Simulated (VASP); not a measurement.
# AlH3 (P1) in VASP: further runs

Runs on AlH3. Level: PBEsol. Tasks: single point.

Everything below comes from runs of VASP 6.6.1. Logs are shortened: lines on timing, memory, paths and dates and some standing lists are left out, and cuts for length are marked.

**1. The crystal as given**

The typed cell holds 32 atoms: a = 6.277 Å, b = 6.277 Å, c = 6.277 Å, α = 86.77°, β = 86.77°, γ = 86.77°.

**2. Single point, PBEsol**

INCAR reads:

```
SYSTEM = AlH3
PREC     = Accurate       ! precision mode
ENCUT    = 520            ! plane-wave cutoff, eV
EDIFF    = 1E-6           ! SCF threshold, eV
ISMEAR   = -1             ! smearing method
SIGMA    = 0.05           ! smearing width, eV
LREAL    = Auto         
LASPH    = .TRUE.         ! aspherical terms in the spheres
NELM     = 100            ! most SCF steps
ALGO     = Fast           ! electronic algorithm
ISIF     = 2              ! what is computed and relaxed
LWAVE    = .FALSE.        ! write WAVECAR
LCHARG   = .FALSE.        ! write CHGCAR
GGA      = PS             ! functional
NBANDS   = 46             ! bands
```

KPOINTS reads:

```
Automatic mesh
0
G
  2 2 2
  0 0 0
```

POSCAR reads:

```
AlH3
1.0
   -4.3115400000     -2.4892690000      3.8229600000
    4.3115400000     -2.4892690000      3.8229600000
    0.0000000000      4.9785380000      3.8229600000
Al H
8 24
Direct
   -0.0463945313     -0.0241982858     -0.0149691558
    0.5140591767      0.6413222892      0.4874031827
    0.4688018176      0.4913923537     -0.0355964774
   -0.1110103675     -0.0195813190      0.5294972466
    0.4299175664      0.1146473845      0.4227483351
   -0.0584026003      0.4544304014     -0.0186762201
   -0.0344050673      0.5419087324      0.5016358499
    0.4236405036      0.0085220077     -0.0574528622
    0.3477786022      0.6170791306      0.7314979706
    0.6769448211      0.4852499742      0.6003399945
    0.7717442181      0.6734730668      0.3561355935
    0.5095732972      0.4195822499      0.3072424273
    0.3932048857      0.8507212255      0.4016574157
    0.5046718357      0.2493338358      0.6302097009
    0.9357091277     -0.0064832212      0.7600410489
    0.1822786904      1.1660107212      0.5993637159
    0.2279184349      0.4853670495      0.4844513478
   -0.0373301991      0.9994687173      0.2800664748
    0.7273838596      0.1515571248      0.4020297817
    1.1581100931      0.8274393815      0.5403728474
    0.9427274416      0.3658106091      0.3013140012
    0.1691055859      0.5581081233      0.0796479896
   -0.1733224231      0.7192820755      0.9823848764
    0.0408498355      0.5805641835      0.7583283795
    0.6975593781      0.3705532503      0.8753814181
    0.9044447758      0.2258473373      0.0818314770
    0.4069101115      0.0692581356      0.1961641864
    0.6790456690      0.9654862447     -0.0004655358
    0.3277547314      0.2819010457      0.8577412137
    0.5551774155      0.9309828122      0.7184142381
    0.1629110996     -0.1218363456      0.8459604229
    0.5022413692      0.7421324522      0.0920513569
```

Potentials or basis: VASP PAW PBE potentials, release 64 (Al, H).

The run is started by

```
cat potpaw_PBE.64/Al/POTCAR potpaw_PBE.64/H/POTCAR > POTCAR
mpirun -np 1 vasp_std > vasp.out
```

OUTCAR:

```text
SYSTEM = AlH3
   PREC = Accurate
   ENCUT = 520
   EDIFF = 1E-6
   ISMEAR = -1
   LREAL = Auto
   LASPH = .TRUE.
   NELM = 100
   ISIF = 2
   GGA = PS

 ion  position               nearest neighbor table
   1  0.954  0.976  0.985-  15 1.42  31 1.64  26 1.72  28 1.73  23 1.84  18 1.87   4 2.91   8 2.97
                             6 3.00   6 3.28   8 3.35
   2  0.514  0.641  0.487-  10 1.55  13 1.56  11 1.79   9 1.81  12 1.84  17 2.09   7 2.87   5 3.00
                             3 3.09   4 3.29
   3  0.469  0.491  0.964-  25 1.67  29 1.81   9 1.81  32 1.83  22 2.01   6 2.97   8 3.07   2 3.09
                             8 3.24   6 3.33
   4  0.889  0.980  0.529-  15 1.50  18 1.61  19 1.64  20 1.90   7 2.78   1 2.91   5 3.06   2 3.29

   5  0.430  0.115  0.423-  27 1.48  14 1.69  13 1.70  16 1.88  19 1.89  12 2.09   2 3.00   4 3.06
                             8 3.13   8 3.29
   6  0.942  0.454  0.981-  26 1.56  24 1.68  22 1.76  23 1.77  25 1.82  21 2.05   3 2.97   1 3.00
                             7 3.03   1 3.28   3 3.33   7 3.36
   7  0.966  0.542  0.502-  17 1.66  11 1.71  21 1.74  24 1.74  10 1.93   4 2.78   2 2.87   6 3.03
                             6 3.36
   8  0.424  0.009  0.943-  27 1.65  28 1.67  30 1.67  29 1.85  32 1.92  31 2.01   1 2.97   3 3.07
                             5 3.13   3 3.24   5 3.29   1 3.35
   9  0.348  0.617  0.731-   3 1.81   2 1.81
  10  0.677  0.485  0.600-   2 1.55   7 1.93
  11  0.772  0.673  0.356-   7 1.71   2 1.79
  12  0.510  0.420  0.307-   2 1.84   5 2.09
  13  0.393  0.851  0.402-   2 1.56   5 1.70
  14  0.505  0.249  0.630-   5 1.69
  15  0.936  0.994  0.760-   1 1.42   4 1.50
  16  0.182  0.166  0.599-   5 1.88
  17  0.228  0.485  0.484-   7 1.66   2 2.09
  18  0.963  0.999  0.280-   4 1.61   1 1.87
  19  0.727  0.152  0.402-   4 1.64   5 1.89
  20  0.158  0.827  0.540-   4 1.90
  21  0.943  0.366  0.301-   7 1.74   6 2.05
  22  0.169  0.558  0.080-   6 1.76   3 2.01
  23  0.827  0.719  0.982-   6 1.77   1 1.84
  24  0.041  0.581  0.758-   6 1.68   7 1.74
  25  0.698  0.371  0.875-   3 1.67   6 1.82
  26  0.904  0.226  0.082-   6 1.56   1 1.72
  27  0.407  0.069  0.196-   5 1.48   8 1.65
  28  0.679  0.965  1.000-   8 1.67   1 1.73
  29  0.328  0.282  0.858-   3 1.81   8 1.85
  30  0.555  0.931  0.718-   8 1.67
  31  0.163  0.878  0.846-   1 1.64   8 2.01
  32  0.502  0.742  0.092-   3 1.83   8 1.92

  LATTYP: Found a trigonal (rhomboedric) cell.
 ALAT       =     6.2770107359
 COS(alpha) =     0.0563973155

  Lattice vectors:

 A1 = (  -4.3115400000,  -2.4892690000,   3.8229600000)
 A2 = (   4.3115400000,  -2.4892690000,   3.8229600000)
 A3 = (   0.0000000000,   4.9785380000,   3.8229600000)

Analysis of symmetry for initial positions (statically):
=====================================================================
 Subroutine PRICEL returns:
 Original cell was already a primitive cell.

 Routine SETGRP: Setting up the symmetry group for a
 trigonal (rhombohedral) supercell.

 Subroutine GETGRP returns: Found  1 space group operations
 (whereof  1 operations were pure point group operations)
 out of a pool of 12 trial point group operations.

The static configuration has the point symmetry C_1 .

Analysis of symmetry for dynamics (positions and initial velocities):
=====================================================================
 Subroutine PRICEL returns:
 Original cell was already a primitive cell.

 Routine SETGRP: Setting up the symmetry group for a
 trigonal (rhombohedral) supercell.

 Subroutine GETGRP returns: Found  1 space group operations
 (whereof  1 operations were pure point group operations)
 out of a pool of 12 trial point group operations.

The dynamic configuration has the point symmetry C_1 .

 Subroutine INISYM returns: Found  1 space group operations
 (whereof  1 operations are pure point group operations),
 and found     1 'primitive' translations

----------------------------------------------------------------------------------------

                                     Primitive cell

  volume of cell :     246.1814

  direct lattice vectors                    reciprocal lattice vectors
    -4.311540000 -2.489269000  3.822960000    -0.115967844 -0.066954060  0.087192472
     4.311540000 -2.489269000  3.822960000     0.115967844 -0.066954060  0.087192472
     0.000000000  4.978538000  3.822960000     0.000000000  0.133908121  0.087192472

  length of vectors
[... 72 lines left out ...]

 KPOINTS: Automatic mesh

Automatic generation of k-mesh.
 Grid dimensions read from file:
 generate k-points for:    2    2    2

 Generating k-lattice:

  Cartesian coordinates                     Fractional coordinates (reciprocal lattice)
    -0.057983922 -0.033477030  0.043596236     0.500000000  0.000000000  0.000000000
     0.057983922 -0.033477030  0.043596236     0.000000000  0.500000000  0.000000000
     0.000000000  0.066954060  0.043596236     0.000000000  0.000000000  0.500000000

  Length of vectors
     0.079896674  0.079896674  0.079896671

  Shift w.r.t. Gamma in fractional coordinates (k-lattice)
     0.000000000  0.000000000  0.000000000

 Subroutine IBZKPT returns following result:
 ===========================================

 Found      8 irreducible k-points:

 Following reciprocal coordinates:
            Coordinates               Weight
  0.000000  0.000000  0.000000      1.000000
  0.500000  0.000000  0.000000      1.000000
  0.000000  0.500000  0.000000      1.000000
  0.000000  0.000000  0.500000      1.000000
  0.500000  0.500000  0.000000      1.000000
  0.500000  0.000000  0.500000      1.000000
  0.000000  0.500000  0.500000      1.000000
  0.500000  0.500000  0.500000      1.000000
   k-points           NKPTS =      8   k-points in BZ     NKDIM =      8   number of bands    NBANDS=     46
   number of dos      NEDOS =    301   number of ions     NIONS =     32
   total plane-waves  NPLWV = 110592
   dimension x,y,z NGX =    48 NGY =   48 NGZ =   48
   dimension x,y,z NGXF=    96 NGYF=   96 NGZF=   96
   ions per type =               8  24
   NGX,Y,Z   is equivalent  to a cutoff of  12.71, 12.71, 12.71 a.u.
   NGXF,Y,Z  is equivalent  to a cutoff of  25.43, 25.43, 25.43 a.u.
 SYSTEM =  AlH3
   PREC   = accura    normal or accurate (medium, high low for compatibility)
   ISTART =      0    job   : 0-new  1-cont  2-samecut
   ICHARG =      2    charge: 1-file 2-atom 10-const
   ISPIN  =      1    spin polarized calculation?
   LNONCOLLINEAR =      F non collinear calculations
   LSORBIT =      F    spin-orbit coupling
   LASPH  =      T    aspherical Exc in radial PAW
   ENCUT  =  520.0 eV  38.22 Ry    6.18 a.u.  11.67 11.67 11.67*2*pi/ulx,y,z
   NELM   =    100;   NELMIN=  2; NELMDL= -5     # of ELM steps
   EDIFF  = 0.1E-05   stopping-criterion for ELM
   LREAL  =      T    real-space projection
   EDIFFG = 0.1E-04   stopping-criterion for IOM
   NSW    =      0    number of steps for IOM
   IBRION =     -1    ionic relax: 0-MD 1-quasi-New 2-CG
   NFREE  =      0    steps in history (QN), initial steepest desc. (CG)
   ISIF   =      2    stress and relaxation
   ISYM   =      2    0-nonsym 1-usesym 2-fastsym
   POTIM  = 0.5000    time-step for ionic-motion
   TEBEG  =    0.0;   TEEND  =   0.0 temperature during run
   PSTRESS=    0.0 pullay stress
   NELECT =      48.0000    total number of electrons
   NUPDOWN=      -1.0000    fix difference up-down
   EMIN   =  10.00;   EMAX   =-10.00  energy-range for DOS
   EFERMI =   0.00;   METHOD = LEGACY
   ISMEAR =    -1;   SIGMA  =   0.05  broadening in eV -4-tet -1-fermi 0-gaus
   EFERMI_NEDOS =   21; number of points for ismear=-14 and -15
   IALGO  =     68    algorithm
   IMIX   =      4    mixing-type and parameters
     AMIX     =   0.40;   BMIX     =  1.00
     AMIX_MAG =   1.60;   BMIX_MAG =  1.00
  volume/ion in A,a.u.               =       7.69        51.92
  Fermi-wavevector in a.u.,A,eV,Ry     =   0.949300  1.793917 12.261170  0.901171
  Thomas-Fermi vector in A             =   2.077570
   LORBIT       =      0    0 simple, 1 ext, 2 COOP (PROOUT), +10 PAW based schemes
   GGA     = PS    functional components
   LHFCALC =     F    Hartree Fock is set to
   AEXX    =    0.0000 exact exchange contribution
   IVDW    =     0    specifies the selected vdW correction
   LEPSILON=     F    determine dielectric tensor
   LRPA    =     F    only Hartree local field effects (RPA)
 non-spin polarized calculation
 RMM-DIIS sequential band-by-band and
  energy-cutoff  :      520.00
  volume of cell :      246.18
 maximum number of plane-waves:      6650
 NGX is ok and might be reduce to    48
   NGX = 23   NGY = 23   NGZ = 23

 number of electron      48.0000000 magnetization

 Free energy of the ion-electron system (eV)
  ---------------------------------------------------
  ext. energy  EPLUGINS =         0.00000000
  ---------------------------------------------------
  free energy    TOTEN  =      -101.19502881 eV

  energy without entropy =     -101.19356248  energy(sigma->0) =     -101.19429565

 E-fermi :   3.6711     XC(G=0):  -9.4771

 val. band max:        3.4361073489   @ k =   0.0000   0.5000   0.5000
 cond. band min:       3.9010981893   @ k =   0.5000   0.5000   0.5000
 fundamental gap:      0.4649908405
 Fermi energy:         3.6710971711

 k-point     1 :       0.0000    0.0000    0.0000
  band No.  band energies     occupation
      1      -7.7734      2.00000
      2      -5.3638      2.00000
      3      -5.0007      2.00000
      4      -4.5705      2.00000
      5      -4.2945      2.00000
      6      -3.5591      2.00000
[... 301 lines left out ...]
     35       8.5246      0.00000
     36       8.5927      0.00000
 [bands above 36 left out]

------------------------ aborting loop because EDIFF is reached ----------------------------------------

  FORCE on cell =-STRESS in cart. coord.  units (eV):
  Direction    XX          YY          ZZ          XY          YZ          ZX
  --------------------------------------------------------------------------------------
  -------------------------------------------------------------------------------------
  Total        4.5944153     12.8370777     -3.1448899     -3.1012373      6.3031270      1.6030027
  in kB       29.9009904     83.5451989    -20.4673103    -20.1832144     41.0214860     10.4325288
  external PRESSURE =      30.9929597 kB  Pullay stress =       0.0000000 kB

 VOLUME and BASIS-vectors are now :
 -----------------------------------------------------------------------------
  energy-cutoff  :      520.00
  volume of cell :      246.18
      direct lattice vectors                 reciprocal lattice vectors
    -4.311540000 -2.489269000  3.822960000    -0.115967844 -0.066954060  0.087192472
     4.311540000 -2.489269000  3.822960000     0.115967844 -0.066954060  0.087192472
     0.000000000  4.978538000  3.822960000     0.000000000  0.133908121  0.087192472

 POSITION                                       TOTAL-FORCE (eV/Angst)
 -----------------------------------------------------------------------------------
      0.09570      0.10120     11.14178         0.187783      4.353072      1.774210
      0.54870     -0.44950      6.28030        -0.183834      1.049638     -1.386703
      0.09740      2.41114      7.35766         1.785610      0.520109      0.038644
      0.39420     -2.01734      9.17092        -0.913341     -1.556484     -0.410694
     -1.35930      0.74910      3.69800         0.994387      2.162207      3.501256
     -2.10044      1.41047      9.08852         1.102352     -0.728281      1.738811
[... 24 lines left out ...]
      3.08384      1.62013      7.21406        -1.039804     -0.194329      1.452078
      1.03430     -2.63930      5.10910         0.175512     -0.253338     -0.901407
 -----------------------------------------------------------------------------------
    total drift:                                0.007949     -0.005925     -0.008325

  FREE ENERGIE OF THE ION-ELECTRON SYSTEM (eV)
  ---------------------------------------------------
  free  energy   TOTEN  =      -101.1950288142 eV

  energy  without entropy=     -101.1935624763  energy(sigma->0) =     -101.19429565
```

Wall time 2.6 min (1 thread of Intel Xeon Platinum 8488C (Sapphire Rapids), shared host); peak memory 0.33 GiB.

Results:

```yaml
Free_energy: -101.1950 eV
Pressure: 3.1 GPa
Largest_force: 4.704 eV/Å
Band_gap_on_the_k_mesh: 0.46 eV, indirect (least direct gap 0.82 eV)
```

Forces in eV/Å, atoms in the order of the input:
```
Al   0.188  4.353  1.774
Al  -0.184  1.050 -1.387
Al   1.786  0.520  0.039
Al  -0.913 -1.556 -0.411
Al   0.994  2.162  3.501
Al   1.102 -0.728  1.739
Al  -0.784 -0.244 -0.212
Al   0.028 -0.553 -0.924
H   -0.411  0.107  0.505
H   -1.717  0.483  0.784
H    0.838 -1.109  0.801
H   -0.058 -0.734 -0.445
H    0.183 -0.173 -0.051
H    0.085 -0.146 -0.322
H    1.212 -1.600 -1.017
H   -0.154 -0.337 -0.910
H   -0.025 -0.584  0.302
H   -1.073 -1.857 -0.875
H    0.447  0.489 -0.749
H    1.156  0.823 -1.120
H    0.519  0.287  0.306
H   -0.618 -0.069 -0.052
H   -0.389  0.364  0.071
H   -0.252  0.117 -0.837
H    0.165  0.238  0.374
H   -1.056  0.106 -0.484
H    0.692 -1.180 -1.451
H    0.278 -0.089  1.000
H   -0.630  0.913  0.142
H   -0.545 -0.603 -0.643
H   -1.040 -0.194  1.452
H    0.176 -0.253 -0.901
```

Caveat: the k mesh is coarse (spacing up to 0.50 Å⁻¹), so the values aren't converged; the PAW data sets were made with another functional, which shifts forces and pressure a little. PBEsol gaps usually lie below the measured ones, often by a third to a half.

**3. Single point, PBEsol**

INCAR reads:

```
SYSTEM = AlH3
  PREC = Accurate
  ENCUT = 520
  EDIFF = 1E-7
  ISMEAR = -1
  SIGMA = 0.05
  LREAL = Auto
  LASPH = .TRUE.
  NELM = 100
  ALGO = Normal
  ISIF = 2
  LWAVE = .FALSE.
  LCHARG = .TRUE.
  GGA = PS
  LELF = .TRUE.
  LVHAR = .TRUE.
  NBANDS = 46
```

KPOINTS reads:

```
regular mesh
0
G
  2 2 2
  0 0 0
```

POSCAR reads:

```
AlH3
1.0
   -4.3115400000     -2.4892690000      3.8229600000
    4.3115400000     -2.4892690000      3.8229600000
    0.0000000000      4.9785380000      3.8229600000
Al H
8 24
Direct
   -0.1339516881     -0.0019570876     -0.0563244676
    0.5505340691      0.6359559833      0.2759631253
    0.3511786440      0.5072481690     -0.1776715867
   -0.1177553456      0.0392883093      0.4839120318
    0.3453517200      0.0780922257      0.4692674611
   -0.0849907286      0.4715157633     -0.0454019259
   -0.0540676808      0.5260266707      0.4738003170
    0.3841583010     -0.0287568059     -0.0424241164
    0.4535743699      0.6221220350      0.6162647979
    0.8172751152      0.2916160699      0.5407467918
    0.6143835953      0.7433630319      0.5133427904
    0.5958945230      0.3829775606      0.3200690510
    0.1955676718      0.7102561590      0.3746760960
    0.2058154560      0.2727752894      0.5528613232
    0.8390142254     -0.1366232498      0.7153586216
    0.0880179936      1.0378410267      0.6932288069
    0.3039882875      0.5197348653      0.3196055768
   -0.0807513755      1.0765845184      0.2147209827
    0.6299188131      0.2120402825      0.4581591374
    1.0466551422      0.8132350650      0.4647482928
    0.9996151520      0.2961542076      0.2940458621
    0.3687300983      0.3962840582      0.0978251094
   -0.0811445050      0.6632298949      1.1269306605
    0.0801575921      0.6156507105      0.7566787755
    0.7581539930      0.5333851169      0.7619482403
    1.0275638729      0.2144205413     -0.0590267061
    0.3870514979      0.1487607712      0.1675955615
    0.6320015940      1.1595857054     -0.0771827542
    0.3212698297      0.2219317742      0.8405429291
    0.3603299694      0.8480443360      0.6392777757
    0.1154373823     -0.1484126573      0.9463251401
    0.5858700598      0.7804409092      0.0590766887
```

Potentials or basis: VASP PAW PBE potentials, release 64 (Al, H).

The run is started by

```
cat potpaw_PBE.64/Al/POTCAR potpaw_PBE.64/H/POTCAR > POTCAR
mpirun -np 1 vasp_std > vasp.out
```

Run time: 2.2 min. Hardware: 1 thread of Intel Xeon Platinum 8488C (Sapphire Rapids), shared host; peak memory 0.34 GiB.

Results (log left out):

```yaml
Free_energy: -98.5423 eV
Pressure: 1.1 GPa
Largest_force: 1.657 eV/Å
Band_gap_on_the_k_mesh: none (metal or under the smearing width)
```

Forces in eV/Å, atoms in the order of the input:
```
Al  -0.158  0.029  0.505
Al   0.491  1.130  0.610
Al  -0.412  1.499 -0.324
Al   0.517  0.275  0.105
Al  -1.409 -0.526  0.149
Al  -0.606  0.561  0.159
Al  -0.751 -0.101 -0.558
Al   0.838 -0.456 -0.394
H   -0.558 -0.471 -0.166
H    0.241  0.644  0.865
H   -0.304 -1.165 -0.168
H   -0.924 -0.110  0.048
H   -0.807 -0.254  0.119
H    1.343 -0.586  0.775
H    0.431  0.620 -0.517
H    0.379 -0.529 -0.476
H    1.443  0.202  0.133
H   -0.039  0.045 -0.913
H   -0.036  0.812 -1.183
H   -0.979 -0.442 -0.394
H    0.299 -0.674  0.338
H    0.584 -0.814  0.134
H    0.470  0.363  0.198
H   -0.864  0.214  0.094
H    0.366  0.198 -0.377
H    0.775 -0.214  0.311
H   -0.044  0.825 -0.107
H   -0.594  0.268 -0.131
H   -0.127 -0.320 -0.275
H    0.514 -0.128  0.821
H   -0.440 -0.037  0.889
H    0.362 -0.858 -0.271
```

Stress tensor (GPa, compression positive):
```
 1.20  0.64  0.76
 0.64  0.22 -1.54
 0.76 -1.54  1.75
```

Levels at points of the mesh, in eV from the Fermi level:
| k point | band 20 | band 21 | band 22 | band 23 | band 24 | band 25 | band 26 | band 27 | band 28 | band 29 |
| --- | --- | --- | --- | --- | --- | --- | --- | --- | --- | --- |
| (0.00, 0.00, 0.00) | -2.85 | -2.44 | -1.77 | -0.97 | -0.19 | 0.11 | 0.61 | 1.10 | 1.76 | 2.24 |
| (0.50, 0.00, 0.00) | -2.71 | -1.72 | -1.51 | -0.75 | -0.60 | -0.01 | 0.54 | 1.08 | 1.56 | 2.24 |
| (0.00, 0.50, 0.00) | -2.38 | -2.08 | -1.44 | -0.70 | -0.33 | 0.41 | 0.63 | 1.20 | 1.41 | 1.98 |
| (0.00, 0.00, 0.50) | -2.53 | -2.34 | -1.60 | -0.88 | -0.05 | 0.18 | 1.16 | 1.37 | 1.89 | 2.08 |
| (0.50, 0.50, 0.00) | -2.63 | -1.72 | -1.17 | -0.58 | -0.10 | 0.52 | 0.92 | 1.09 | 1.51 | 1.71 |
| (0.50, 0.00, 0.50) | -2.24 | -1.97 | -1.07 | -0.96 | 0.01 | 0.51 | 0.79 | 0.93 | 1.37 | 1.49 |
| (0.00, 0.50, 0.50) | -2.38 | -1.72 | -1.67 | -0.95 | -0.17 | 0.10 | 1.04 | 1.15 | 1.32 | 1.61 |
| (0.50, 0.50, 0.50) | -2.59 | -2.25 | -1.64 | -1.11 | -0.30 | 0.07 | 0.25 | 0.36 | 0.46 | 0.74 |

Caveat: the k mesh is coarse (spacing up to 0.50 Å⁻¹), so the values aren't converged; the PAW data sets were made with another functional, which shifts forces and pressure a little.
